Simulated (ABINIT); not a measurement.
# CaSi2 (P-3m1) in ABINIT: single point with PBE

Aim: the single point of CaSi2 with PBE.

Everything below comes from runs of ABINIT 10.8.3 (patched build). Logs are shortened: lines on timing, memory, paths and dates and some standing lists are left out, and cuts for length are marked. The log counts tension as positive stress, the text compression.

### Step 1. The structure

It takes space group P-3m1 (No. 164, trigonal). Conventional cell: a = 3.850 Å, b = 3.850 Å, c = 5.200 Å, α = 90.00°, β = 90.00°, γ = 120.00°. Around Ca (site symmetry -3m) lie 6 Si at 3.04 Å. Around Si (site symmetry 3m) lie 3 Si at 2.45 Å.

Measurements of this composition are mostly on another form, of space group No. 166.

### Step 2. Single point, PBE

File run.abi:

```
pp_dirpath "./"
pseudos "Ca.upf, Si.upf"

acell 3*1.0
rprim
     7.2754455798     0.0000000000     0.0000000000
    -3.6377227899     6.3007206960     0.0000000000
     0.0000000000     0.0000000000     9.8265758481
ntypat 2
znucl 20 14
natom 3
typat 1 2 2
xred
     0.0000000000     0.0000000000     0.0000000000
     0.6666666667     0.3333333333     0.6000000000
     0.3333333333     0.6666666667     0.4000000000

ecut 707.496042 eV

kptopt 1
ngkpt 6 6 4
nshiftk 1
shiftk 0.0 0.0 0.0

ixc 11

nband 13
occopt 3
tsmear 0.05 eV

nstep 100
tolvrs 1.0e-10

iomode 3
prtwf 0
prtden 0
prteig 0
prtebands 0
enunit 2
```

Potentials or basis: PseudoDojo NC SR PBE v0.4.1 standard.

Launch:

```sh
$ mpirun --bind-to none -np 4 abinit run.abi > log 2>&1
```

run.abo:

```text
.Version 10.8.3 of ABINIT
 Symmetries : space group P-3 m 1 (#164); Bravais hP (primitive hexag.)
================================================================================
 Values of the parameters that define the memory need of the present run
     intxc =       0    ionmov =       0      iscf =       7    lmnmax =       6
     lnmax =       6     mgfft =      48  mpssoang =       3    mqgrid =    3001
     natom =       3  nloc_mem =       1    nspden =       1   nspinor =       1
    nsppol =       1      nsym =      12    n1xccc =    2501    ntypat =       2
    occopt =       3   xclevel =       2
       mpw =        2873          nfft =       62208          nkpt =          24
================================================================================
================================================================================

--------------------------------------------------------------------------------
------------- Echo of variables that govern the present computation ------------
--------------------------------------------------------------------------------
 -outvars: echo values of preprocessed input variables --------
            acell      1.0000000000E+00  1.0000000000E+00  1.0000000000E+00 Bohr
              amu      4.00780000E+01  2.80855000E+01
             ecut      2.60000000E+01 Hartree
           enunit           2
              ixc          11
         kptrlatt        6    0    0      0    6    0      0    0    4
          kptrlen      3.93063034E+01
            natom           3
            nband          13
            ngfft          36      36      48
             nkpt          24
            nstep         100
             nsym          12
           ntypat           2
           occopt           3
           prtden           0
        prtebands           0
           prteig           0
            prtwf           0
            rprim      7.2754455798E+00  0.0000000000E+00  0.0000000000E+00
                      -3.6377227899E+00  6.3007206960E+00  0.0000000000E+00
                       0.0000000000E+00  0.0000000000E+00  9.8265758481E+00
          spgroup         164
           tolvrs      1.00000000E-10
           tsmear      1.83746611E-03 Hartree
            typat      1  2  2
           xangst      0.0000000000E+00  0.0000000000E+00  0.0000000000E+00
                       1.9249999987E+00  1.1113992674E+00  3.1199999979E+00
                      -5.4124308930E-16  2.2227985349E+00  2.0799999986E+00
            xcart      0.0000000000E+00  0.0000000000E+00  0.0000000000E+00
                       3.6377227899E+00  2.1002402320E+00  5.8959455089E+00
                      -1.0228012063E-15  4.2004804640E+00  3.9306303392E+00
             xred      0.0000000000E+00  0.0000000000E+00  0.0000000000E+00
                       6.6666666667E-01  3.3333333333E-01  6.0000000000E-01
                       3.3333333333E-01  6.6666666667E-01  4.0000000000E-01
            znucl       20.00000   14.00000

================================================================================

 chkinp: Checking input parameters for consistency.

================================================================================
== DATASET  1 ==================================================================

--- !DatasetInfo
iteration_state: {dtset: 1, }
dimensions: {natom: 3, nkpt: 24, mband: 13, nsppol: 1, nspinor: 1, nspden: 1, mpw: 2873, }
cutoff_energies: {ecut:  26.0, pawecutdg:  -1.0, }
electrons: {nelect:   1.80000000E+01, charge:   0.00000000E+00, occopt:   3.00000000E+00, tsmear:   1.83746611E-03, }
meta: {optdriver: 0, ionmov: 0, optcell: 0, iscf: 7, paral_kgb: 0, }
...

 Exchange-correlation functional for the present dataset will be:
  GGA: Perdew-Burke-Ernzerhof functional - ixc=11
  J.P.Perdew, K.Burke, M.Ernzerhof, PRL 77, 3865 (1996)

 Real(R)+Recip(G) space primitive vectors, cartesian coordinates (Bohr,Bohr^-1):
 R(1)=  7.2754456  0.0000000  0.0000000  G(1)=  0.1374486  0.0793560  0.0000000
 R(2)= -3.6377228  6.3007207  0.0000000  G(2)=  0.0000000  0.1587120  0.0000000
 R(3)=  0.0000000  0.0000000  9.8265758  G(3)=  0.0000000  0.0000000  0.1017648
 Unit cell volume ucvol=  4.5045565E+02 bohr^3
 Angles (23,13,12)=  9.00000000E+01  9.00000000E+01  1.20000000E+02 degrees

 getcut: wavevector=  0.0000  0.0000  0.0000  ngfft=  36  36  48
         ecut(hartree)=     26.000   => boxcut(ratio)=   2.12808

--- Pseudopotential description ------------------------------------------------
- pspini: atom type   1  psp file is ./Ca.upf
12 -101130 2 -1 1766                          pspcod,pspxc,lmax,lloc,mmax
     nproj     2     2     2

- pspini: atom type   2  psp file is ./Si.upf
12 -101130 2 -1 1510                          pspcod,pspxc,lmax,lloc,mmax
     nproj     2     2     2

   5.58380707E+02                                ecore*ucvol(ha*bohr**3)
--------------------------------------------------------------------------------

================================================================================

--- !BeginCycle
iteration_state: {dtset: 1, }
solver: {iscf: 7, nstep: 100, nline: 4, wfoptalg: 0, }
tolerances: {tolvrs: 1.00E-10, }
...

     iter   Etot(hartree)      deltaE(h)  residm     vres2
 ETOT  1  -47.181465793365    -4.718E+01 3.153E-02 4.731E+01
 ETOT  2  -47.209945636006    -2.848E-02 1.401E-02 7.412E+00
 ETOT  3  -47.210654093883    -7.085E-04 2.757E-03 5.935E-01
 ETOT  4  -47.210714775524    -6.068E-05 1.739E-03 8.124E-03
 ETOT  5  -47.210716161754    -1.386E-06 7.491E-04 3.863E-04
 ETOT  6  -47.210716268542    -1.068E-07 4.673E-04 7.835E-06
 ETOT  7  -47.210716275405    -6.862E-09 7.432E-04 2.068E-07
 ETOT  8  -47.210716276186    -7.811E-10 4.681E-04 6.775E-08
 ETOT  9  -47.210716276296    -1.105E-10 6.917E-04 2.092E-09
 ETOT 10  -47.210716276310    -1.402E-11 3.969E-04 1.429E-09
 ETOT 11  -47.210716276313    -2.885E-12 5.523E-04 2.271E-11

 At SCF step   11       vres2   =  2.27E-11 < tolvrs=  1.00E-10 =>converged.

 Cartesian components of stress tensor (hartree/bohr^3)
  sigma(1 1)=  1.30986229E-05  sigma(3 2)=  0.00000000E+00
  sigma(2 2)=  1.30986229E-05  sigma(3 1)=  0.00000000E+00
  sigma(3 3)=  1.50230551E-04  sigma(2 1)=  0.00000000E+00

--- !ResultsGS
iteration_state: {dtset: 1, }
comment   : Summary of ground state results
lattice_vectors:
- [  7.2754456,   0.0000000,   0.0000000, ]
- [ -3.6377228,   6.3007207,   0.0000000, ]
- [  0.0000000,   0.0000000,   9.8265758, ]
lattice_lengths: [   7.27545,    7.27545,    9.82658, ]
lattice_angles: [ 90.000,  90.000, 120.000, ] # degrees, (23, 13, 12)
lattice_volume:   4.5045565E+02
convergence: {deltae: -2.885E-12, res2:  2.271E-11, residm:  5.523E-04, diffor: null, }
etotal    :  -4.72107163E+01
entropy   :   0.00000000E+00
fermie    :   2.15656279E-01
cartesian_stress_tensor: # hartree/bohr^3
- [  1.30986229E-05,   0.00000000E+00,   0.00000000E+00, ]
- [  0.00000000E+00,   1.30986229E-05,   0.00000000E+00, ]
- [  0.00000000E+00,   0.00000000E+00,   1.50230551E-04, ]
pressure_GPa:  -1.7302E+00
xred      :
- [  0.0000E+00,   0.0000E+00,   0.0000E+00, Ca]
- [  6.6667E-01,   3.3333E-01,   6.0000E-01, Si]
- [  3.3333E-01,   6.6667E-01,   4.0000E-01, Si]
cartesian_forces: # hartree/bohr
- [ -1.23366796E-29,   7.12258526E-30,  -1.15648232E-18, ]
- [ -1.23366796E-29,  -1.42451705E-29,  -1.62907514E-02, ]
- [  2.46733591E-29,   7.12258526E-30,   1.62907514E-02, ]
force_length_stats: {min:   1.15648232E-18, max:   1.62907514E-02, mean:   1.08605009E-02, }
...

 Integrated electronic density in atomic spheres:
 ------------------------------------------------
 Atom  Sphere_radius  Integrated_density
    1        2.00000          7.59489376
    2        2.00000          1.71300493
    3        2.00000          1.71300493
================================================================================

 ----iterations are completed or convergence reached----

 Mean square residual over all n,k,spin=   33.460E-07; max=  55.229E-05
 reduced coordinates (array xred) for    3 atoms
       0.000000000000      0.000000000000      0.000000000000
       0.666666666667      0.333333333333      0.600000000000
       0.333333333333      0.666666666667      0.400000000000
 rms dE/dt=  7.5464E-02; max dE/dt=  1.6008E-01; dE/dt below (all hartree)
    1       0.000000000000      0.000000000000      0.000000000000
    2       0.000000000000      0.000000000000      0.160082303794
    3      -0.000000000000      0.000000000000     -0.160082303794

 cartesian coordinates (angstrom) at end:
    1      0.00000000000000     0.00000000000000     0.00000000000000
    2      1.92499999869162     1.11139926744204     3.11999999789796
    3     -0.00000000000000     2.22279853488409     2.07999999859864

 cartesian forces (hartree/bohr) at end:
    1     -0.00000000000000     0.00000000000000    -0.00000000000000
    2     -0.00000000000000    -0.00000000000000    -0.01629075135313
    3      0.00000000000000     0.00000000000000     0.01629075135313
 frms,max,avg= 7.6795338E-03 1.6290751E-02   0.000E+00  0.000E+00  0.000E+00 h/b

 cartesian forces (eV/Angstrom) at end:
    1     -0.00000000000000     0.00000000000000    -0.00000000000000
    2     -0.00000000000000    -0.00000000000000    -0.83770411588866
    3      0.00000000000000     0.00000000000000     0.83770411588866
 frms,max,avg= 3.9489751E-01 8.3770412E-01   0.000E+00  0.000E+00  0.000E+00 e/A
 length scales=  1.000000000000  1.000000000000  1.000000000000 bohr
              =  0.529177210544  0.529177210544  0.529177210544 angstroms
 Fermi (or HOMO) energy (hartree) =   0.21566   Average Vxc (hartree)=  -0.34552
 Eigenvalues (hartree) for nkpt=  24  k points:
 kpt#   1, nband= 13, wtk=  0.00694, kpt=  0.0000  0.0000  0.0000 (reduced coord)
  -1.31008   -0.61525   -0.60976   -0.60976   -0.19944    0.04704    0.12238    0.17944
   0.17944    0.28430    0.30616    0.30617    0.32915
      occupation numbers for kpt#   1
   2.00000    2.00000    2.00000    2.00000    2.00000    2.00000    2.00000    2.00000
   2.00000    0.00000    0.00000    0.00000    0.00000
 prteigrs : prtvol=0 or 1, do not print more k-points.

 Fermi (or HOMO) energy (eV) =   5.86831   Average Vxc (eV)=  -9.40208
 Eigenvalues (   eV  ) for nkpt=  24  k points:
 kpt#   1, nband= 13, wtk=  0.00694, kpt=  0.0000  0.0000  0.0000 (reduced coord)
 -35.64907  -16.74187  -16.59240  -16.59240   -5.42717    1.28012    3.33017    4.88287
   4.88287    7.73620    8.33112    8.33122    8.95675
 prteigrs : prtvol=0 or 1, do not print more k-points.

--- !EnergyTerms
iteration_state     : {dtset: 1, }
comment             : Components of total free energy in Hartree
kinetic             :  1.63254178189485E+01
hartree             :  9.70571187414127E+00
xc                  : -1.04293830067957E+01
Ewald energy        : -3.26256634758266E+01
psp_core            :  1.23959087081434E+00
local_psp           : -3.58457120065737E+01
non_local_psp       :  4.41942864682404E+00
internal            : -4.72106092784678E+01
'-kT*entropy'       : -1.06997845429139E-04
total_energy        : -4.72107162763132E+01
total_energy_eV     : -1.28466903554418E+03
band_energy         : -5.86942480792156E+00
...

 Cartesian components of stress tensor (hartree/bohr^3)
  sigma(1 1)=  1.30986229E-05  sigma(3 2)=  0.00000000E+00
  sigma(2 2)=  1.30986229E-05  sigma(3 1)=  0.00000000E+00
  sigma(3 3)=  1.50230551E-04  sigma(2 1)=  0.00000000E+00

-Cartesian components of stress tensor (GPa)         [Pressure= -1.7302E+00 GPa]
- sigma(1 1)=  3.85374791E-01  sigma(3 2)=  0.00000000E+00
- sigma(2 2)=  3.85374790E-01  sigma(3 1)=  0.00000000E+00
- sigma(3 3)=  4.41993541E+00  sigma(2 1)=  0.00000000E+00

== END DATASET(S) ==============================================================
================================================================================

 -outvars: echo values of variables after computation  --------
            acell      1.0000000000E+00  1.0000000000E+00  1.0000000000E+00 Bohr
           etotal     -4.7210716276E+01
            fcart     -1.2336679560E-29  7.1225852646E-30 -1.1564823173E-18
                      -1.2336679560E-29 -1.4245170529E-29 -1.6290751353E-02
                       2.4673359119E-29  7.1225852646E-30  1.6290751353E-02
            rprim      7.2754455798E+00  0.0000000000E+00  0.0000000000E+00
                      -3.6377227899E+00  6.3007206960E+00  0.0000000000E+00
                       0.0000000000E+00  0.0000000000E+00  9.8265758481E+00
           strten      1.3098622906E-05  1.3098622870E-05  1.5023055090E-04
                       0.0000000000E+00  0.0000000000E+00  0.0000000000E+00
           xangst      0.0000000000E+00  0.0000000000E+00  0.0000000000E+00
                       1.9249999987E+00  1.1113992674E+00  3.1199999979E+00
                      -5.4124308930E-16  2.2227985349E+00  2.0799999986E+00
             xred      0.0000000000E+00  0.0000000000E+00  0.0000000000E+00
                       6.6666666667E-01  3.3333333333E-01  6.0000000000E-01
                       3.3333333333E-01  6.6666666667E-01  4.0000000000E-01
 Calculation completed.
```

Run time: 15 s. Hardware: 4 MPI ranks of Arm Neoverse N1, shared host; peak memory 0.28 GiB.

What came out:

```
Free energy                                           : -1284.6690 eV
Largest force                                         : 0.838 eV/Å
Band gap on the k mesh                                : none (metal or under the smearing width)
Valence electrons inside the program's atomic spheres : Ca 7.59; Si 1.71
```

Forces in eV/Å, atoms in the order of the input:
```
Ca   0.000  0.000  0.000
Si   0.000  0.000 -0.838
Si   0.000  0.000  0.838
```

Caveat: the cutoff is too short for stress, so the log's stress isn't used.
